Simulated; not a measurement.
Task: a convergence test of the plane-wave cutoff of ZrH2, space group I4/mmm, with the Python package of the program (0.2.0). Give the script and its output. Settings (first run): PBE, PAW, cutoff 250 eV, 9×9×9 k-points, Fermi-Dirac smearing of 0.1 eV. The script varies cutoff (eV): 250, 300, 350, 400, 450.

```
Zr H
1.0
    -1.75300    1.75300    2.22750
     1.75300   -1.75300    2.22750
     1.75300    1.75300   -2.22750
Zr H
1 2
Direct
  0.00000 0.00000 0.00000
  0.75000 0.25000 0.50000
  0.25000 0.75000 0.50000
```

The script, `ecut_zrh2.py`:
```python
# -*- coding: utf-8 -*-
"""Cutoff test for ZrH2."""

import dft as az

xtal = (
    az.Lattice.from_parameters(3.506, 3.506, 4.455, alpha=90, beta=90, gamma=90)
    .space_group(139)
    .atom("Zr", (0.0, 0.0, 0.0))
    .atom("H", (0.0, 0.5, 0.25))
    .primitive()
)

base = xtal.calculation()
base = base.functional(az.Functional.PBE).kpoints(spacing=0.29)
base = base.occupations("fermi_dirac", width=0.1)
base = base.stress()

rows = []
for value in [250, 300, 350, 400, 450]:
    summary = base.basis(value).run(threads=1).report
    rows.append((value, summary["free_energy_ev"] / len(summary["lattice"]["sites"]), summary["n_iterations"], sum(summary["stress_gpa"][i][i] for i in range(3)) / 3, summary["n_pw"]))

print(" cutoff (eV)   F/atom (eV)    iterations       P (GPa)   plane waves")
for row in rows:
    print(f"{str(row[0]):>12s}  {row[1]:12.5f}  {row[2]:12d}  {row[3]:12.3f}  {row[4]:12d}")

# the last row is the reference
for row in rows[:-1]:
    shift = 1000 * (row[1] - rows[-1][1])
    print(f"{row[0]}: {shift:+.2f} meV/atom" + ("  (within 5 meV)" if abs(shift) < 5 else ""))
```

```console
$ python ecut_zrh2.py
DeckWarning: basis.ecutwfc = 250 eV is below the records' recommended 420 eV, and the density's cutoff is lower with it unless basis.ecutrho_ratio is high enough to keep the records' density cutoff: compare with a run at a higher cutoff
DeckWarning: basis.ecutwfc = 300 eV is below the records' recommended 420 eV, and the density's cutoff is lower with it unless basis.ecutrho_ratio is high enough to keep the records' density cutoff: compare with a run at a higher cutoff
DeckWarning: basis.ecutwfc = 350 eV is below the records' recommended 420 eV, and the density's cutoff is lower with it unless basis.ecutrho_ratio is high enough to keep the records' density cutoff: compare with a run at a higher cutoff
DeckWarning: basis.ecutwfc = 400 eV is below the records' recommended 420 eV, and the density's cutoff is lower with it unless basis.ecutrho_ratio is high enough to keep the records' density cutoff: compare with a run at a higher cutoff
 cutoff (eV)   F/atom (eV)    iterations       P (GPa)   plane waves
         250   -1405.66436             6         2.008           249
         300   -1405.74795             6         1.885           323
         350   -1405.76604             6         1.509           411
         400   -1405.77063             6         1.344           519
         450   -1405.77204             6         1.321           603
250: +107.68 meV/atom
300: +24.09 meV/atom
350: +6.01 meV/atom
400: +1.42 meV/atom  (within 5 meV)
```
(Warnings from the package without file and line.)

From 400 eV on it stays within 5 meV an atom of the value at 450 eV; the first row (250 eV) is off by 107.7 meV and the last but one by 1.42 meV. The energy falls steadily, as expected when plane waves are added. 

Reading the output:
- The run is spin-unpolarised.
- For a metal this k-point mesh is coarse: on a finer one energies can move by several to tens of meV an atom and pressures by half a GPa or more, differences at one mesh by less.
- Pressure is positive in compression.
- The structure is a deposited one; some such entries were measured under pressure or heat, so a shift against it needn't be the functional's error alone.
- Shifts are counted from the last row, which is itself no proven limit.
- Cost: roughly 10 core-seconds.

(A comment or docstring line of the script was reworded after the run, the code is as it ran; lines on the test bed's own set-up are left out of the output.)
